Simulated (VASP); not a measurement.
Runs of VASP 6.6.1 on GeI2. The structure is trigonal, space group P-3m1 (No. 164). The conventional cell has a = 4.130 Å, b = 4.130 Å, c = 6.790 Å, α = 90.00°, β = 90.00°, γ = 120.00°. I (site symmetry 3m) has 3 Ge at 2.93 Å as nearest neighbours. Ge (site symmetry -3m) has 6 I at 2.93 Å as nearest neighbours. 

```tsv
level	gap on the mesh (eV)	pressure (GPa)	relaxed volume (Å³/atom)	largest force (eV/Å)
PBEsol+D3	1.79	0.0	33.72	-
PBEsol+D4	(b)	0.0	33.06	-
PBEsol	(a)	0.0	34.97	0.01
PBEsol+rVV10	1.80	0.0	(c)	-
PBEsol+D3(BJ)	1.66	0.0	32.22	0.01
```

Alike in all rows: task relaxation of cell and atoms; potentials or basis VASP PAW PBE potentials, release 64 (I, Ge_d); no spin polarisation; cell relaxed; k mesh 8 × 8 × 4; cutoff (eV) 600; smearing fermi-dirac 0.05 eV.

Problem. Fill in the values left out.

Solution. (a) 1.87; (b) 1.73; (c) 34.08.

Caveats: the PAW data sets were made with another functional, which shifts forces and pressure a little; spin-orbit coupling is left out, which moves the levels of the heavy elements; this functional lacks dispersion, which binds the layers, so the pressure and a relaxed spacing across them are unreliable (some runs).

A k mesh can miss the band edges, and the runs leave out spin-orbit coupling on Ge, I.

Time and hardware: 5 timed runs behind this (inputs of 3 atoms) took 90 s to 10 min of wall time each (median 3.5 min), on one MPI rank of AMD EPYC 9R45 (Zen 5). For example: PBEsol cell relaxation, 90 s; PBEsol+D3 cell relaxation, 3.2 min; PBEsol+D4 cell relaxation, 3.5 min; PBEsol+D3(BJ) cell relaxation, 5.3 min. Each time covers all that its run computed. The hosts were shared, so the times are rough.
